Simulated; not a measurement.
# CaGe2: relaxing cell and atoms and single point, part 2 of 2

Aim: for CaGe2, 2 runs in a chain (relaxing cell and atoms and single point).

DFT LDA, scalar-relativistic, plane waves, PAW.

## Step 3: Single point

It takes the final geometry of step 2.

The input, input.yaml:

```yaml
crystal:
  lattice:
    - [1.9720916828, 1.1385876639, 9.8116330162]
    - [-1.9720916828, 1.1385876639, 9.8116330162]
    - [0.0, -2.2771753279, 9.8116330162]
  atoms:
    - { symbol: Ca, position: [0.9197854376, 0.9197854376, 0.9197854376] }
    - { symbol: Ca, position: [0.0802145624, 0.0802145624, 0.0802145624] }
    - { symbol: Ge, position: [0.8146389657, 0.8146389657, 0.8146389657] }
    - { symbol: Ge, position: [0.1853610343, 0.1853610343, 0.1853610343] }
    - { symbol: Ge, position: [0.6494618501, 0.6494618501, 0.6494618501] }
    - { symbol: Ge, position: [0.3505381499, 0.3505381499, 0.3505381499] }
scf:
  occupations: { method: gaussian, width: 0.02 }
output:
  forces: true
  stress: true
  eigenvalues: true
kpoints:
  mp_grid: { grid: [18, 18, 18] }
  band_path:
    path:
      - [[0.0, 0.0, 0.0], [0.5, 0.5, 0.5], [0.82435576, 0.17564424, 0.5]]
      - [[0.5, -0.17564424, 0.17564424], [0.5, 0.0, 0.0], [0.0, 0.0, 0.0], [0.33782212, -0.33782212, 0.0]]
      - [[0.66217788, 0.0, 0.33782212], [0.5, 0.0, 0.5], [0.0, 0.0, 0.0]]
    npoints: 30
hamiltonian:
  xc: lda
```

The run is started by

```bash
> dft run input.yaml --threads 8 --pin off --max-ram 20480MiB --backend cpu --events-out ev --progress --plain --runs-dir out
```

Output:

```text
Warning: RAYON_NUM_THREADS=8 ignored (pool sized by the plan → 8); use --threads N
basis.fft_grid_basis auto: the FFT boxes are laid along the combinations [[1, 0, -1], [0, 1, -1], [0, 0, 1]] of the cell's own vectors, 3.944, 3.944 and 10.072 Å long. The dense box has 27×27×72 points. Along the cell's own vectors, as sized, it would have 72×72×72, 7.11 times as many. Of the 12 symmetry operations that the crystal satisfies within crystal.symmetry.tolerance (time reversal apart; of a slab, those that keep its plane) the dense box along the cell's own vectors carries 12, and the one as laid loses 8 of those. basis.fft_grid_basis: typed keeps the cell's own vectors: state it where this run's energies or levels are differenced outside the engine with another run's, or held beside a run that keeps those vectors.
Engine: dft, x86_64-unknown-linux-gnu
Pseudopotentials: kind: paw
Pseudopotential: Ca, paw, valence charge 10, recommended cutoff 420 eV (normal), Ca.paw
Pseudopotential: Ge, paw, valence charge 14, recommended cutoff 420 eV (normal), Ge.paw
Functional definition: SPW92
  exchange = slater_x
  correlation = pw_c
Crystal: 6 atoms, lattice volume = 132.186 Å³
Basis set: ecut = 420 eV, 2607 PW (Γ), FFT grids on a1−a3, a2−a3, a3
Bands: 46, of which v1, the nominal top of the filled ones, is band 38 counted from 1 (37 counted from 0)
Symmetry: 12 space group operations
Space group: R-3m (ITA 166), of the structure as read, at distance tolerance 5.1e-5 Å
k-points: 580 of 5832
Non-local potential: Ca, projectors of the file, l = 0: 3, l = 1: 2, l = 2: 2
Non-local potential: Ge, projectors of the file, l = 0: 2, l = 1: 2, l = 2: 3, l = 3: 1
PAW form: soft (Blöchl's): semilocal exchange-correlation on the pseudo side does not see the compensation charge
PAW frozen core: Ca, regenerated for the run's functional, and the local potential with it (the file was generated under x = pbe(κ = 0.804, μ = 0.2195149727645171), c = pbe(β = 0.06672455060314922))
PAW frozen core: Ge, regenerated for the run's functional, and the local potential with it (the file was generated under x = pbe(κ = 0.804, μ = 0.2195149727645171), c = pbe(β = 0.06672455060314922))
PAW one-centre angular grid: Ca, 110 points (default); XC on 64 Gauss nodes
PAW one-centre angular grid: Ge, 590 points (default); XC on 64 Gauss nodes
Initial density: superposition of atomic densities (neutral atoms: chi_scale 0, normalization atom), corrected by the library's trained network
Initial wavefunctions: pseudopotential atomic-orbital guess
Functional: x = slater, c = lda
SCF iter   1: F=—  HF=-20411.481609 eV  |F-HF|=—  |Δ(HF+E_count)|=         —  Δρ=5.82e-3  dr2=3.79e-2  ethr=1.77e-3  ⟨swp⟩=9.3  Hψ=114314  notcnv=0  defer=31
preconditioner: auto → Kerker (q_TF=auto, 2.488 Å⁻¹)  [metal: Δε(μ)=0.002 eV  Ē_g=20.991 eV  σ=0.020 eV  W_gap=0.07  n_scr=36 (ndim 8)  ℏωp=27.4 eV  f_vac=0.000  D(μ)=0.61/eV (n_scr^D=2)]
SCF iter   2: F=—  HF=-20411.475707 eV  |F-HF|=—  |Δ(HF+E_count)|=   5.90e-3  Δρ=3.14e-3  dr2=1.88e-2  ethr=4.99e-5  ⟨swp⟩=3.0  Hψ=53243  notcnv=0  defer=1423
SCF iter   3: F=—  HF=-20411.473154 eV  |F-HF|=—  |Δ(HF+E_count)|=   2.55e-3  Δρ=8.83e-4  dr2=4.56e-3  ethr=2.48e-5  ⟨swp⟩=2.1  Hψ=30716  notcnv=0  defer=1423
SCF iter   4: F=—  HF=-20411.472398 eV  |F-HF|=—  |Δ(HF+E_count)|=   7.56e-4  Δρ=3.68e-4  dr2=1.34e-3  ethr=6.00e-6  ⟨swp⟩=2.3  Hψ=45959  notcnv=0  defer=1423
SCF iter   5: F=—  HF=-20411.472180 eV  |F-HF|=—  |Δ(HF+E_count)|=   2.18e-4  Δρ=1.91e-4  dr2=3.60e-4  ethr=1.76e-6  ⟨swp⟩=2.0  Hψ=31889  notcnv=0  defer=1423
SCF iter   6: F=—  HF=-20411.472113 eV  |F-HF|=—  |Δ(HF+E_count)|=   6.67e-5  Δρ=7.91e-5  dr2=1.81e-5  ethr=4.74e-7  ⟨swp⟩=2.0  Hψ=28696  notcnv=0  defer=1423
SCF iter   7: F=—  HF=-20411.472110 eV  |F-HF|=—  |Δ(HF+E_count)|=   3.09e-6  Δρ=2.96e-5  dr2=2.22e-6  ethr=2.38e-8  ⟨swp⟩=2.0  Hψ=41033  notcnv=0  defer=1423
SCF iter   8: F=—  HF=-20411.472110 eV  |F-HF|=—  |Δ(HF+E_count)|=   4.90e-7  Δρ=1.66e-5  dr2=5.54e-7  ethr=2.92e-9  ⟨swp⟩=2.0  Hψ=46176  notcnv=0  defer=1423
SCF iter   9: F=-20411.472109 eV  HF=-20411.472109 eV  |F-HF|=2.74e-8  |Δ(HF+E_count)|=   4.23e-7  Δρ=4.34e-6  dr2=5.95e-8  ethr=1.32e-10  ⟨swp⟩=7.7  Hψ=117668  notcnv=0
SCF 1 converged in 9 iterations: F = -20411.472109 eV  dr2 = 5.95e-8
NSCF: frozen V_eff on 213 k-points
SCF converged after 9 iterations
Free energy (F): -20411.472109 eV
Harris-Foulkes:  -20411.472109 eV  (|F-HF|=2.74e-8)
Internal energy: -20411.471978 eV  (E = F + TS)
E sigma→0 (E₀):  -20411.472044 eV
Entropy (-TS):   -0.000131 eV (-0.022 meV/atom)
Fermi energy:    9.662503 eV
--- Per-component energies (eV) ---
  E_band       = -795.725434
  E_kinetic    = 1009.356508
  E_local      = -11185.481602  (includes V_loc(G=0)·N_el)
  E_nonlocal   = 1818.112684
  E_hartree    = 4781.790816
  E_xc         = -575.471896
  E_vxc        = -605.908772  (∫ρ·V_xc dr)
  E_paw        = -9395.142669  (= ΣΔE_a)
  E_vpaw       = -1395.384491  (= ΣTr[D̂ρ^β])
  E_aug_tail   = 0.001155  (compensation charges beyond the density's cutoff)
  E_ewald      = -6872.836610
  E_core_change = 8.199636  (= ΣΔE_core)
  E_smearing   = -0.000131  (= −TS)
  E_closure    = -0.000000  (closes the sum)
  Σ components = -20411.472109   (vs F -20411.472109, Δ=0.00e0)
--- Forces (eV/Å), atoms counted from 1 ---
  atom   1  Ca     0.00000000     0.00000000    -0.00513281
  atom   2  Ca     0.00000000    -0.00000000     0.00513281
  atom   3  Ge     0.00000000    -0.00000000     0.00360391
  atom   4  Ge     0.00000000     0.00000000    -0.00360391
  atom   5  Ge     0.00000000     0.00000000    -0.00343777
  atom   6  Ge     0.00000000    -0.00000000     0.00343777
  max |Σ_I F_I| component: 0.00e0 eV/Å
--- Stress (GPa, compression-positive) ---
       -0.008502       0.000000       0.000000
        0.000000      -0.008502       0.000000
        0.000000       0.000000      -0.030280
  P = ⅓ Tr σ = -0.0158 GPa (-0.158 kbar)
--- Band table (eV; the first three rows and the last of 580) ---
  k-point 0: bands = ["-31.2790", "-31.2786", "-15.6034", "-15.6034", "-15.5160", "-15.5160", "-15.4334", "-15.3905", "-15.3518", "-15.3518", "-15.3211", "-15.3211", "-15.1226", "-15.1226", "-15.0570", "-15.0570", "-14.9810", "-14.9183", "-14.9100", "-14.9100", "-14.8575", "-14.8575", "-12.6632", "-12.6351", "-12.5097", "-12.5097", "-12.5089", "-12.5089", "-2.8471", "-2.0867", "2.7737", "4.5569", "7.1299", "8.1901", "8.1901", "9.0069", "9.0069", "9.7867", "10.1280", "10.5274", "10.5274", "11.2669", "11.5896", "11.5896", "11.8235", "12.6541"]
  k-point 1: bands = ["-31.2787", "-31.2783", "-15.6038", "-15.6027", "-15.5151", "-15.5142", "-15.4331", "-15.3923", "-15.3533", "-15.3524", "-15.3208", "-15.3207", "-15.1229", "-15.1217", "-15.0562", "-15.0553", "-14.9810", "-14.9198", "-14.9110", "-14.9100", "-14.8579", "-14.8575", "-12.6619", "-12.6341", "-12.5137", "-12.5131", "-12.5105", "-12.5098", "-2.8106", "-2.0535", "2.8033", "4.5185", "7.1713", "7.8229", "8.1126", "8.4692", "8.9067", "10.1252", "10.3027", "10.4921", "10.5931", "11.4101", "11.6681", "11.7309", "11.8853", "12.5712"]
  k-point 2: bands = ["-31.2779", "-31.2775", "-15.6047", "-15.6005", "-15.5125", "-15.5089", "-15.4321", "-15.3978", "-15.3574", "-15.3535", "-15.3205", "-15.3197", "-15.1235", "-15.1190", "-15.0539", "-15.0505", "-14.9807", "-14.9246", "-14.9140", "-14.9096", "-14.8593", "-14.8575", "-12.6580", "-12.6313", "-12.5252", "-12.5250", "-12.5130", "-12.5124", "-2.7016", "-1.9539", "2.8842", "4.3926", "7.0625", "7.3010", "7.7419", "7.9094", "8.6664", "9.7786", "10.5934", "10.7139", "10.7589", "11.7165", "11.9800", "12.0229", "12.0857", "12.3652"]
  k-point 579: bands = ["-31.2789", "-31.2787", "-15.6034", "-15.6034", "-15.5160", "-15.5160", "-15.4334", "-15.3905", "-15.3518", "-15.3518", "-15.3211", "-15.3211", "-15.1226", "-15.1226", "-15.0570", "-15.0570", "-14.9811", "-14.9183", "-14.9100", "-14.9100", "-14.8575", "-14.8575", "-12.6517", "-12.6467", "-12.5101", "-12.5101", "-12.5085", "-12.5085", "-2.8044", "-2.1533", "3.3711", "3.6404", "8.2476", "8.2476", "8.4981", "8.7621", "8.8342", "8.8342", "10.0837", "10.3152", "11.0110", "11.0110", "11.6580", "11.6580", "12.0763", "12.0763"]
```

Wall time 38 s (8 threads of Intel Xeon Platinum 8259CL at 2.50GHz (Skylake/Cascade Lake), shared host); peak memory 2.3 GiB.

bands.tsv at the labelled points (eV, zero at the Fermi level; the bands nearest the Fermi level):

```tsv
point	band 35	band 36	band 37	band 38	band 39	band 40	band 41	band 42
Γ	-1.47	-0.66	-0.66	0.12	0.47	0.86	0.86	1.60
T	-1.16	-0.90	-0.83	-0.83	0.42	0.65	1.35	1.35
H2	-2.90	-2.80	-2.33	-2.28	0.24	1.37	1.95	2.21
H0	-2.90	-2.80	-2.33	-2.28	0.24	1.37	1.95	2.21
L	-3.07	-2.32	-2.08	-1.85	0.01	0.35	0.39	2.19
Γ	-1.47	-0.66	-0.66	0.12	0.47	0.86	0.86	1.60
S0	-2.88	-2.83	-2.31	-2.30	0.23	1.40	1.90	2.27
S2	-2.88	-2.83	-2.31	-2.30	0.23	1.40	1.90	2.27
F	-3.09	-2.47	-2.28	-2.06	-0.12	0.39	1.59	1.76
Γ	-1.47	-0.66	-0.66	0.12	0.47	0.86	0.86	1.60
```

## Step 4: The runs side by side

The summary covers parts 1 to 2.

| step | volume (Å³/atom) | pressure (GPa) | energy above the lowest (meV/atom) | gap on the mesh (eV) | time |
| --- | --- | --- | --- | --- | --- |
| 2 | 22.03 | 0.0 | 0.0 | 0.00 | 2.9 min |
| 3 | 22.03 | 0.0 | 0.0 | 0.00 | 38 s |

| quantity | value |
| --- | --- |
| relaxed cell, step 2 (conventional) | a = 3.944 Å, b = 3.944 Å, c = 29.435 Å, α = 90.00°, β = 90.00°, γ = 120.00° |

What this shows: The values hold for the settings typed; their convergence was not tested in this session.
